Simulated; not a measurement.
Crystal: GaAs.

```
As Ga
1.0
    -2.47805    2.63170    1.48483
     2.47805   -2.63170    1.48483
     2.47805    2.63170   -1.48483
As Ga
1 1
Direct
  0.95242 0.95242 0.00000
  0.60206 0.10206 0.50000
```

Measurements of this composition are mostly on another form, of space group No. 216.

Base run:

| Property | Result |
| --- | --- |
| Program | unnamed code |
| Functional | PBE |
| Potentials or basis | built-in PAW |
| Cutoff | 420 eV (not typed: the program's choice for these potentials) |
| k mesh | 7 × 7 × 7 |
| Occupations | fermi-dirac, width 0.05 eV |
| Spin | spin-orbit coupling, no magnetisation |

Its results: band gap on the k mesh none (metal or under the smearing width); pressure 0.0 GPa; largest force 0.008 eV/Å.

Q: The run is repeated on the same cell with these changes: functional from PBE to LDA. What comes out?

A: Band gap on the k mesh none (metal or under the smearing width); pressure -5.5 GPa; largest force 0.027 eV/Å.

LDA binds more tightly than PBE, so the same cell stands under less pressure.

Caveats: the PAW data sets come from PBE, with cores solved anew for the run's functional, which leaves a small shift of forces and pressure (some runs).

Wall-clock times with 2 atoms in the input: LDA band structure with spin-orbit coupling, 26 s; PBE band structure with spin-orbit coupling, 29 s. They ran on 2 threads of Arm Neoverse V1. This isn't a like-for-like benchmark. The hosts were shared with other jobs. The program was a development build.
